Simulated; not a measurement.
## HfNi₅ (F-43m): electronic heat capacity from the density of states

Method: DFT PBE, scalar-relativistic, plane waves, PAW.

Settings: cutoff 420 eV, Γ-centred mesh 10×10×10 on the computed 6-atom cell, Gaussian smearing of 0.10 eV; collinear spin from starting moments 0 0 0 -0.26 0 0 μB.

Relaxed cell: F-43m, a = 6.685 Å, b = 6.685 Å, c = 6.685 Å, α = 90.00°, β = 90.00°, γ = 90.00°, 6 atoms in the primitive cell. Whether it is the stable form of this composition wasn't checked.

The density of states at the Fermi level is 6.901 states/eV in the cell of 6 atoms (1 formula unit; both spins, tetrahedra on a 15×15×15 mesh). The run ends with a moment of -0.52 μB a cell (largest on a site 0.23 μB), and the figure is for this state; a paramagnetic sample can have a quite different one.

Task: What Sommerfeld coefficient does this give?

Result: Per formula unit N(E_F) = 6.901 states/eV. γ = (π²/3) k_B² N(E_F) N_A = 2.357 mJ/(mol K²) per state/eV, so γ = 16.3 mJ/(mol K²), a mole of formula units. This is the bare band result: a measured γ of the same phase and magnetic order is as a rule larger by a factor 1 + λ from phonons and spin fluctuations. N(E_F) at one energy is sensitive to the mesh where the density of states has sharp peaks.

Spin-orbit coupling is left out, which matters for the bands of heavy elements.

Only this magnetic start was tried.

Cost: 1 run of about 5.4 core-minutes, on Arm Neoverse V1 (shared hosts).